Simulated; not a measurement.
# Polymorphs of BI3

Method: DFT PBE, scalar-relativistic, plane waves, PAW. All cells share a 420 eV cutoff and Γ-centred k meshes spaced at most 0.3 Å⁻¹ (0.19 for metals, 2π included).

All energies are static (0 K, no zero-point motion). The comparison covers the computed candidates alone. The k mesh leaves about 4 meV/atom of noise in metals. Weakly bound directions are ill-defined at this level, which has no dispersion term (BI3 P6_3/m, BI3 P6_3/mmc). Spin–orbit coupling is left out. No run is spin-polarised.

```json
{"#": "1", "started from": "database cell", "space group": "P6_3/m (No. 176)", "atoms": "8", "V (Å³/atom)": "52.4", "ΔE (meV/atom)": "0", "gap on mesh (eV)": "2.70"}
{"#": "2", "started from": "Ni3Sn (D0_19) type, changed", "space group": "P6_3/mmc (No. 194)", "atoms": "8", "V (Å³/atom)": "49.9", "ΔE (meV/atom)": "782", "gap on mesh (eV)": "0.00"}
{"#": "3", "started from": "ReO3 type", "space group": "Pm-3m (No. 221)", "atoms": "4", "V (Å³/atom)": "34.9", "ΔE (meV/atom)": "816", "gap on mesh (eV)": "0.00"}
{"#": "4", "started from": "sites of a reported Cu3Pd cell, changed", "space group": "P4/mmm (No. 123)", "atoms": "4", "V (Å³/atom)": "31.3", "ΔE (meV/atom)": "1413", "gap on mesh (eV)": "0.00"}
```

The lowest structure: Space group P6_3/m (No. 176), hexagonal, a = 7.576 Å, c = 8.440 Å. B is coordinated by 3 I at 2.13 Å; I has 1 B at 2.13 Å. Its energy against the elements is -0.048 eV/atom. Energies over the elements count from the lowest elemental structures computed at the same level, with no empirical corrections.

```xyz
8
Lattice="7.5761 0.0000 0.0000 -3.7880 6.5611 0.0000 0.0000 0.0000 8.4405" Properties=species:S:1:pos:R:3 pbc="T T T"
B     0.0000    4.3740    2.1101
B     3.7880    2.1870    6.3304
I    -0.8450    2.4202    2.1101
I     5.0576    0.4783    6.3304
I     2.1146    4.6191    2.1101
I     4.6330    4.1408    6.3304
I    -1.2696    6.0828    2.1101
I     1.6735    1.9419    6.3304
```

The second: Space group P6_3/mmc (No. 194), hexagonal, a = 11.899 Å, c = 3.258 Å. B has 6 I at 2.63 Å and 2 B at 3.26 Å; around I lie 2 B at 2.63 Å.

Time and hardware: 8 of the runs behind this (inputs of 4 to 12 atoms) took 0.82 s to 7.6 min of wall time each (median 41 s), on 1 to 8 threads of various Arm Neoverse and Intel Xeon processors (where recorded). Launch command of the longest: `dft run input.yaml --threads 1 --pin off --max-ram 2560MiB --backend cpu --events-out ev --progress --plain --runs-dir out`. Some hosts were shared, so the times are rough. The program was a development build.
